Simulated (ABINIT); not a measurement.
# CoCN (R3m) in ABINIT: settings compared

Aim: see how the results for CoCN move with the level of theory and the settings. Levels: PBE, PBEsol. Tasks: single point, relaxation of cell and atoms.

All numbers are computed with ABINIT 10.8.3 (patched build); they aren't measurements. Logs are shortened: lines on timing, memory, paths and dates and some standing lists are left out, and cuts for length are marked. The log counts tension as positive stress, the text compression.

## Step 1: The crystal as given

The structure is trigonal, space group R3m (No. 160). Conventional cell: a = 2.804 Å, b = 2.804 Å, c = 10.821 Å, α = 90.00°, β = 90.00°, γ = 120.00°. Co (site symmetry 3m) has 3 N at 1.99 Å and 3 C at 2.00 Å as nearest neighbours. N (site symmetry 3m) has 1 C at 1.27 Å as nearest neighbours. Around C (site symmetry 3m) lie 1 N at 1.27 Å.

The cell comes from a database or a generator and needn't be the stable form of this composition.

## Step 2: Single point, PBE, collinear spin, ferromagnetic start

File run.abi:

```
# Pseudopotentials
pp_dirpath "./"
pseudos "Co.GGA_PBE-JTH.xml, N.GGA_PBE-JTH.xml, C.GGA_PBE-JTH.xml"

# Structure
acell 3*1.0
rprim
     2.6493737846     1.5296166678     6.8163135636
    -2.6493737846     1.5296166678     6.8163135636
     0.0000000000    -3.0592333355     6.8163135636
ntypat 3
znucl 27 7 6
natom 3
typat 1 2 3
xcart
     0.0000000000     0.0000000000     0.0271068891
     0.0000000000     0.0000000000     6.0796694263
     0.0000000000     0.0000000000     4.8140717165 Angstrom

# Plane-wave basis
ecut 26.0
pawecutdg 48.0
pawxcdev 0
pawovlp 30

# k points
kptopt 1
ngkpt 11 11 11
nshiftk 1
shiftk 0.0 0.0 0.0

# Exchange and correlation
ixc 11

# Bands and occupations
nband 18
occopt 3
tsmear 0.05 eV

# Spin
nsppol 2
spinat
     0.0000000000     0.0000000000     5.0000000000
     0.0000000000     0.0000000000     0.0000000000
     0.0000000000     0.0000000000     0.0000000000

# SCF cycle
nstep 100
tolvrs 1.0e-9

# Output
iomode 3
prtwf 0
prteig 0
prtebands 0
enunit 1
prtden 1
prtvha 1
prtvclmb 1
prtpot 1
```

Potentials or basis: JTH PAW PBE v2.0.

On the command line:

```bash
> abinit run.abi > log 2>&1
```

run.abo:

```text
.Version 10.8.3 of ABINIT
 Symmetries : space group R3 m (#160); Bravais hR (rhombohedral)
================================================================================
 Values of the parameters that define the memory need of the present run
     intxc =       0    ionmov =       0      iscf =      17    lmnmax =      18
     lnmax =       6     mgfft =      36  mpssoang =       3    mqgrid =    3001
     natom =       3  nloc_mem =       2    nspden =       2   nspinor =       1
    nsppol =       2      nsym =       6    n1xccc =       1    ntypat =       3
    occopt =       3   xclevel =       2
       mpw =        1063          nfft =       46656          nkpt =         146
 PAW method is used; the additional fine FFT grid is defined by:
   mgfftf=        48    nfftf =    110592
================================================================================
================================================================================

--------------------------------------------------------------------------------
------------- Echo of variables that govern the present computation ------------
--------------------------------------------------------------------------------
 -outvars: echo values of preprocessed input variables --------
            acell      1.0000000000E+00  1.0000000000E+00  1.0000000000E+00 Bohr
              amu      5.89332000E+01  1.40067400E+01  1.20110000E+01
             ecut      2.60000000E+01 Hartree
           enunit           1
                       outvar_i_n : Printing only first  50 k-points.
              ixc          11
                       outvar_i_n : Printing only first  50 k-points.
         kptrlatt       11    0    0      0   11    0      0    0   11
          kptrlen      5.82862233E+01
            natom           3
            nband          18
            ngfft          36      36      36
          ngfftdg          48      48      48
             nkpt         146
           nspden           2
           nsppol           2
            nstep         100
             nsym           6
           ntypat           3
                       prtocc : prtvol=0, do not print more k-points.
                       1.000000  1.000000  1.000000  1.000000  1.000000  1.000000
                       1.000000  1.000000  1.000000  1.000000  1.000000  1.000000
                       1.000000  0.000000  0.000000  0.000000  0.000000  0.000000
                       1.000000  1.000000  1.000000  1.000000  1.000000  1.000000
                       1.000000  1.000000  1.000000  1.000000  1.000000  1.000000
                       1.000000  0.000000  0.000000  0.000000  0.000000  0.000000
[... 142 lines left out ...]
                       1.000000  1.000000  1.000000  1.000000  1.000000  1.000000
                       1.000000  0.000000  0.000000  0.000000  0.000000  0.000000
                       prtocc : prtvol=0, do not print more k-points.
           occopt           3
        pawecutdg      4.80000000E+01 Hartree
          pawovlp      3.0000000000E+01
         pawxcdev           0
        prtebands           0
           prteig           0
           prtpot           1
         prtvclmb           1
           prtvha           1
            prtwf           0
            rprim      2.6493737846E+00  1.5296166678E+00  6.8163135636E+00
                      -2.6493737846E+00  1.5296166678E+00  6.8163135636E+00
                       0.0000000000E+00 -3.0592333355E+00  6.8163135636E+00
          spgroup         160
           spinat      0.0000000000E+00  0.0000000000E+00  5.0000000000E+00
                       0.0000000000E+00  0.0000000000E+00  0.0000000000E+00
                       0.0000000000E+00  0.0000000000E+00  0.0000000000E+00
           tolvrs      1.00000000E-09
           tsmear      1.83746611E-03 Hartree
            typat      1  2  3
           useylm           1
                       outvars : Printing only first  50 k-points.
           xangst      1.7761798366E-19  1.5007341398E-18  2.7106889100E-02
                      -4.8571467661E-17  2.9598148553E-11  6.0796694263E+00
                       1.0109683944E-16  2.3409432680E-11  4.8140717165E+00
            xcart      3.3564934416E-19  2.8359765120E-18  5.1224596524E-02
                      -9.1786771413E-17  5.5932394600E-11  1.1488910152E+01
                       1.9104533874E-16  4.4237416527E-11  9.0972770947E+00
             xred      2.5050000046E-03  2.5050000046E-03  2.5050000046E-03
                       5.6183400038E-01  5.6183400038E-01  5.6183400038E-01
                       4.4487767030E-01  4.4487767030E-01  4.4487767030E-01
            znucl       27.00000    7.00000    6.00000

================================================================================

 chkinp: Checking input parameters for consistency.

================================================================================
== DATASET  1 ==================================================================

--- !DatasetInfo
iteration_state: {dtset: 1, }
dimensions: {natom: 3, nkpt: 146, mband: 18, nsppol: 2, nspinor: 1, nspden: 2, mpw: 1063, }
cutoff_energies: {ecut:  26.0, pawecutdg:  48.0, }
electrons: {nelect:   2.60000000E+01, charge:   0.00000000E+00, occopt:   3.00000000E+00, tsmear:   1.83746611E-03, }
meta: {optdriver: 0, ionmov: 0, optcell: 0, iscf: 17, paral_kgb: 0, }
...

 Exchange-correlation functional for the present dataset will be:
  GGA: Perdew-Burke-Ernzerhof functional - ixc=11
  J.P.Perdew, K.Burke, M.Ernzerhof, PRL 77, 3865 (1996)

 Real(R)+Recip(G) space primitive vectors, cartesian coordinates (Bohr,Bohr^-1):
 R(1)=  2.6493738  1.5296167  6.8163136  G(1)=  0.1887238  0.1089598  0.0489023
 R(2)= -2.6493738  1.5296167  6.8163136  G(2)= -0.1887238  0.1089598  0.0489023
 R(3)=  0.0000000 -3.0592333  6.8163136  G(3)=  0.0000000 -0.2179195  0.0489023
[... 89 lines left out ...]
lattice_angles: [ 41.538,  41.538,  41.538, ] # degrees, (23, 13, 12)
lattice_volume:   1.6573974E+02
convergence: {deltae: -1.307E-12, res2:  3.319E-10, residm:  2.692E-07, diffor: null, }
etotal    :  -1.62144750E+02
entropy   :   0.00000000E+00
fermie    :   3.85487636E-01
cartesian_stress_tensor: # hartree/bohr^3
- [  2.61696804E-05,   0.00000000E+00,   0.00000000E+00, ]
- [  0.00000000E+00,   2.61696792E-05,  -1.04680556E-13, ]
- [  0.00000000E+00,  -1.04680556E-13,   4.92380444E-05, ]
pressure_GPa:  -9.9617E-01
xred      :
- [  2.5050E-03,   2.5050E-03,   2.5050E-03, Co]
- [  5.6183E-01,   5.6183E-01,   5.6183E-01,  N]
- [  4.4488E-01,   4.4488E-01,   4.4488E-01,  C]
cartesian_forces: # hartree/bohr
- [  3.37499320E-21,  -4.96890895E-21,  -2.85366562E-05, ]
- [ -2.55776185E-21,   6.11150415E-21,   7.26638742E-05, ]
- [ -8.17231349E-22,  -1.14259520E-21,  -4.41272180E-05, ]
force_length_stats: {min:   2.85366562E-05, max:   7.26638742E-05, mean:   4.84425828E-05, }
...

 Integrated electronic and magnetization densities in atomic spheres:
 ------------------------------------------------------------------------------------------------------------
 Radius=ratsph(iatom), smearing ratsm=  0.0000. Diff(up-dn)=approximate z local magnetic moment.
    Atom    Radius    up_density   dn_density  Total(up+dn)  Diff(up-dn)
    1 Co   2.10903     7.836849     7.836847     15.673696     0.000001
    2  N   1.20497     1.317488     1.317487      2.634975     0.000000
    3  C   1.50737     1.300553     1.300555      2.601108    -0.000001
 ------------------------------------------------------------------------------------------------------------
  Sum:                10.454890    10.454889     20.909779     0.000000
 Total magnetization (from the atomic spheres):                0.000000
 Total magnetization (exact up - dn):                          0.000000

================================================================================

 ----iterations are completed or convergence reached----

 Mean square residual over all n,k,spin=   29.074E-11; max=  26.919E-08
 reduced coordinates (array xred) for    3 atoms
       0.002505000005      0.002505000005      0.002505000005
       0.561834000376      0.561834000376      0.561834000376
       0.444877670302      0.444877670302      0.444877670302
 rms dE/dt=  4.0678E-04; max dE/dt=  9.8486E-05; dE/dt below (all hartree)
    1      -0.000007783952     -0.000007783952     -0.000007783952
    2      -0.000697598499     -0.000697598499     -0.000697598499
    3       0.000098486206      0.000098486206      0.000098486206

 cartesian coordinates (angstrom) at end:
    1      0.00000000000000     0.00000000000000     0.02710688910000
    2     -0.00000000000000     0.00000000002960     6.07966942630000
    3      0.00000000000000     0.00000000002341     4.81407171650000

 cartesian forces (hartree/bohr) at end:
    1      0.00000000000000    -0.00000000000000    -0.00002853665618
    2     -0.00000000000000     0.00000000000000     0.00007266387418
    3     -0.00000000000000    -0.00000000000000    -0.00004412721800
 frms,max,avg= 2.9891639E-05 7.2663874E-05   0.000E+00  0.000E+00  2.968E-05 h/b

 cartesian forces (eV/Angstrom) at end:
    1      0.00000000000000    -0.00000000000000    -0.00146741386073
    2     -0.00000000000000     0.00000000000000     0.00373652664390
    3     -0.00000000000000    -0.00000000000000    -0.00226911278317
 frms,max,avg= 1.5370899E-03 3.7365266E-03   0.000E+00  0.000E+00  1.526E-03 e/A
 length scales=  1.000000000000  1.000000000000  1.000000000000 bohr
              =  0.529177210544  0.529177210544  0.529177210544 angstroms
 Fermi (or HOMO) energy (eV) =  10.48965   Average Vxc (eV)= -12.49983
 Eigenvalues (   eV  ) for nkpt= 146  k points, SPIN UP:
 kpt#   1, nband= 18, wtk=  0.00075, kpt=  0.0000  0.0000  0.0000 (reduced coord)
 -84.73799  -48.04468  -48.04468  -47.93824   -9.06902    1.19858    1.95628    7.04935
   7.04935    8.25875    8.25875    9.02311    9.07753    9.07753   16.93872   16.93872
  20.66160   21.38621
 prteigrs : prtvol=0 or 1, do not print more k-points.

 Eigenvalues (   eV  ) for nkpt= 146  k points, SPIN DOWN:
 kpt#   1, nband= 18, wtk=  0.00075, kpt=  0.0000  0.0000  0.0000 (reduced coord)
 -84.73799  -48.04468  -48.04468  -47.93824   -9.06902    1.19858    1.95628    7.04935
   7.04935    8.25875    8.25875    9.02311    9.07753    9.07753   16.93872   16.93872
  20.66160   21.38621
 prteigrs : prtvol=0 or 1, do not print more k-points.

--- !EnergyTerms
iteration_state     : {dtset: 1, }
comment             : Components of total free energy in Hartree
kinetic             :  2.10892129136068E+01
hartree             :  4.70665553873354E+01
xc                  : -7.97819035438380E+00
Ewald energy        : -1.02117815230473E+02
psp_core            :  3.54344837054956E+00
local_psp           : -1.51319794250531E+02
PAW spherical_terms :  2.75721260454527E+01
internal            : -1.62144457118443E+02
'-kT*entropy'       : -2.91163745553338E-04
total_energy        : -1.62144748282189E+02
total_energy_eV     : -4.41218337326401E+03
...

--- !EnergyTermsDC
iteration_state     : {dtset: 1, }
comment             : '"Double-counting" decomposition of free energy'
band_energy         : -1.37494868382524E+01
Ewald energy        : -1.02117815230473E+02
psp_core            :  3.54344837054956E+00
xc_dc               : -4.55575426609961E+01
PAW spherical_terms : -4.26306251420952E+00
internal            : -1.62144458873381E+02
'-kT*entropy'       : -2.91163745553338E-04
total_energy_dc     : -1.62144750037127E+02
total_energy_dc_eV  : -4.41218342101830E+03
...

--- !EnergyTermsWithPAWCore
iteration_state     : {dtset: 1, }
comment             : 'Components of total free energy, including PAW core contributions'
Total energy        : -1.48627397371969E+03
Total energy DC     : -1.48627397547463E+03
Total energy (eV)   : -4.04435751662354E+04
Total energy DC (eV): -4.04435752139897E+04
...

 Cartesian components of stress tensor (hartree/bohr^3)
  sigma(1 1)=  2.61696804E-05  sigma(3 2)= -1.04680556E-13
  sigma(2 2)=  2.61696792E-05  sigma(3 1)=  0.00000000E+00
  sigma(3 3)=  4.92380444E-05  sigma(2 1)=  0.00000000E+00

-Cartesian components of stress tensor (GPa)         [Pressure= -9.9617E-01 GPa]
- sigma(1 1)=  7.69938579E-01  sigma(3 2)= -3.07980830E-09
- sigma(2 2)=  7.69938543E-01  sigma(3 1)=  0.00000000E+00
- sigma(3 3)=  1.44863328E+00  sigma(2 1)=  0.00000000E+00

== END DATASET(S) ==============================================================
================================================================================

 -outvars: echo values of variables after computation  --------
            acell      1.0000000000E+00  1.0000000000E+00  1.0000000000E+00 Bohr
           etotal     -1.6214475004E+02
            fcart      3.3749932021E-21 -4.9689089451E-21 -2.8536656182E-05
                      -2.5577618531E-21  6.1115041492E-21  7.2663874184E-05
                      -8.1723134900E-22 -1.1425952041E-21 -4.4127218002E-05
            rprim      2.6493737846E+00  1.5296166678E+00  6.8163135636E+00
                      -2.6493737846E+00  1.5296166678E+00  6.8163135636E+00
                       0.0000000000E+00 -3.0592333355E+00  6.8163135636E+00
           strten      2.6169680393E-05  2.6169679164E-05  4.9238044426E-05
                      -1.0468055632E-13  0.0000000000E+00  0.0000000000E+00
           xangst      1.7761798366E-19  1.5007341398E-18  2.7106889100E-02
                      -4.8571467661E-17  2.9598148553E-11  6.0796694263E+00
                       1.0109683944E-16  2.3409432680E-11  4.8140717165E+00
             xred      2.5050000046E-03  2.5050000046E-03  2.5050000046E-03
                       5.6183400038E-01  5.6183400038E-01  5.6183400038E-01
                       4.4487767030E-01  4.4487767030E-01  4.4487767030E-01
 Calculation completed.
```

Run time: 12 min. Hardware: 1 thread of Intel Xeon Platinum 8375C at 2.90GHz (Ice Lake), shared host; peak memory 0.3 GiB.

Results:

| Property | Result |
| --- | --- |
| Free energy | -4412.1834 eV |
| Pressure | -1.0 GPa |
| Largest force | 0.004 eV/Å |
| Band gap on the k mesh | none (metal or under the smearing width) |
| Net moment | 0.00 μB per cell |

Forces on the atoms (eV/Å):
```
Co   0.000  0.000 -0.001
N    0.000  0.000  0.004
C    0.000  0.000 -0.002
```

Levels at points of the mesh, in eV from the Fermi level:
Spin up:
```
           k point  band 9  band 10  band 11  band 12  band 13  band 14  band 15  band 16  band 17  band 18
(0.00, 0.00, 0.00)   -3.44    -2.23    -2.23    -1.47    -1.41    -1.41     6.45     6.45    10.17    10.90
```
Spin down:
```
           k point  band 9  band 10  band 11  band 12  band 13  band 14  band 15  band 16  band 17  band 18
(0.00, 0.00, 0.00)   -3.44    -2.23    -2.23    -1.47    -1.41    -1.41     6.45     6.45    10.17    10.90
```

Caveat: the starting moments collapsed, and a magnetic state may lie lower; the atomic spheres overlap. With open d or f shells a metallic result of PBE can be an artefact of self-interaction; +U or a hybrid may open a gap.

## Step 3: Relaxation of cell and atoms, PBEsol, collinear spin, ferromagnetic start

File run.abi:

```
# Pseudopotentials
pp_dirpath "./"
pseudos "Co.GGA_PBE-JTH.xml, N.GGA_PBE-JTH.xml, C.GGA_PBE-JTH.xml"

# Structure
acell 3*1.0
rprim
     2.6493737846     1.5296166678     6.8163135636
    -2.6493737846     1.5296166678     6.8163135636
     0.0000000000    -3.0592333355     6.8163135636
ntypat 3
znucl 27 7 6
natom 3
typat 1 2 3
xred
     0.0025050000     0.0025050000     0.0025050000
     0.5618340000     0.5618340000     0.5618340000
     0.4448776700     0.4448776700     0.4448776700
chkprim 0
chksymtnons 0
tolsym 1.0e-6

# Plane-wave basis
ecut 707.496042 eV
pawecutdg 48.0
pawxcdev 0
pawovlp -1

# k points
kptopt 1
ngkpt 7 7 7
nshiftk 1
shiftk 0.0 0.0 0.0

# Exchange and correlation
ixc -116133

# Bands and occupations
nband 18
occopt 3
tsmear 0.05 eV

# Spin
nsppol 2
spinat
     0.0000000000     0.0000000000     2.0000000000
     0.0000000000     0.0000000000     0.0000000000
     0.0000000000     0.0000000000     0.0000000000

# SCF cycle
nstep 100
tolvrs 1.0e-9

# Output
iomode 3
prtwf 0
prtden 0
prteig 0
prtebands 0
enunit 2

# Relaxation
ionmov 2
ntime 60
tolmxf 0.0005
optcell 2
dilatmx 1.08
ecutsm 0.5
```

Potentials or basis: JTH PAW PBE v2.0.

On the command line:

```bash
> mpirun --bind-to none -np 4 abinit run.abi > log 2>&1
```

Wall time 8.3 min (4 MPI ranks of AMD EPYC 7R43 (Zen 3), shared host); peak memory 0.68 GiB.

The run converged. Its results:

- Free energy: -4408.5253 eV
- Relaxed volume: 7.85 Å³/atom
- Relaxed cell: a = 3.921 Å, b = 3.921 Å, c = 3.921 Å, α = 41.13°, β = 41.13°, γ = 41.13°
- Space group after relaxing (to 0.05 Å): R3m (No. 160)
- Energy gained by relaxing: 10.8 meV/atom
- Ionic steps: 6
- Pressure after relaxing: 0.0 GPa
- Largest force after relaxing: 0.016 eV/Å
- Band gap on the k mesh: none (metal or under the smearing width)
- Net moment: 0.00 μB per cell

Forces on the atoms (eV/Å):
```
Co   0.000  0.000  0.010
N    0.000  0.000  0.006
C    0.000  0.000 -0.016
```

Stress tensor (GPa, compression positive):
```
-0.09  0.00  0.00
 0.00 -0.09  0.00
 0.00  0.00  0.14
```

Step by step:
```
step  energy change (eV)  largest force (eV/Å)  pressure (GPa)  volume (Å³)
   1              0.0000                0.1560           -9.41        24.56
   2             -0.0254                0.5678           -1.46        23.86
   3             -0.0312                0.3388            0.28        23.48
   4             -0.0322                0.0735           -0.03        23.56
   5             -0.0324                0.0206           -0.01        23.56
   6             -0.0325                0.0163           -0.01        23.55
```

Final structure:
```
Co N C
1.0
     1.37725    0.79516    3.58383
    -1.37725    0.79516    3.58383
     0.00000   -1.59031    3.58383
Co N C
1 1 1
Direct
  0.00227 0.00227 0.00227
  0.56231 0.56231 0.56231
  0.44464 0.44464 0.44464
```

Levels at points of the mesh, in eV from the Fermi level:
Spin up:
| k point | band 11 | band 12 | band 13 | band 14 | band 15 | band 16 |
| --- | --- | --- | --- | --- | --- | --- |
| (0.00, 0.00, 0.00) | -2.15 | -1.54 | -1.51 | -1.51 | 6.69 | 6.69 |
Spin down:
| k point | band 10 | band 11 | band 12 | band 13 | band 14 | band 15 | band 16 | band 17 |
| --- | --- | --- | --- | --- | --- | --- | --- | --- |
| (0.00, 0.00, 0.00) | -2.15 | -2.15 | -1.54 | -1.51 | -1.51 | 6.69 | 6.69 | 10.42 |

Caveat: the k mesh is coarse (spacing up to 0.38 Å⁻¹), so the values aren't converged; the starting moments collapsed, and a magnetic state may lie lower; the PAW data sets were made with another functional, which shifts forces and pressure a little; the atomic spheres overlap.
